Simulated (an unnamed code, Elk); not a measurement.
CdS: strain and displacement

```
CELL_PARAMETERS angstrom
4.13480 0.00000 0.00000
-2.06740 3.58084 0.00000
0.00000 0.00000 6.74900
ATOMIC_POSITIONS crystal
Cd 0.33333 0.66667 0.00000
Cd 0.66667 0.33333 0.50000
S 0.33333 0.66667 0.38500
S 0.66667 0.33333 0.88500
```

Atom numbers follow the list: Cd1, Cd2, S3, S4.

The cell is COD entry 9008862, as deposited and not checked against the literature; nothing was relaxed. It differs from other determinations.

Computed with DFT, PBE, all-electron APW+lo, Dirac cores, scalar-relativistic bands (Elk 11.2.3 with local patches).

Settings: a Γ-centred 7×7×4 k mesh, Fermi–Dirac smearing of 0.0272 eV, R·Kmax = 8 on the mean sphere radius, lmax = 10, no spin polarisation; local orbitals for empty d or f shells were added to the species files; the unnamed code's LAPW agrees with Elk's plain run of this crystal within 0.15 eV in the gap (where the two part, Elk's levels and gaps are left out).

Semilocal functionals give too small gaps.

x, y and z are the Cartesian axes of the cell as listed; fractional coordinates follow a strain, and an engineering shear is twice the off-diagonal strain component.

**Question.** With this change (equal xy, yz and zx engineering shear strains of -3 %), what becomes of the gap?

**Answer.** Gap on the k mesh 1.22 → 1.14 eV.

**Question.** With this change (equal xy, yz and zx engineering shear strains of -1 %), what becomes of the gap?

**Answer.** Gap on the k mesh 1.22 → 1.20 eV.

**Question.** With this change (equal xy, yz and zx engineering shear strains of +2 %), what becomes of the gap?

**Answer.** Gap on the k mesh 1.22 → 1.19 eV.

Wall-clock times with 4 atoms in the input: unnamed code, 99 s, on one thread of Arm Neoverse V1 or Intel Xeon Platinum 8488C (Sapphire Rapids), where recorded. Time covers all that its run computed. Some hosts were shared, so the times are rough. The unnamed code was a development build.
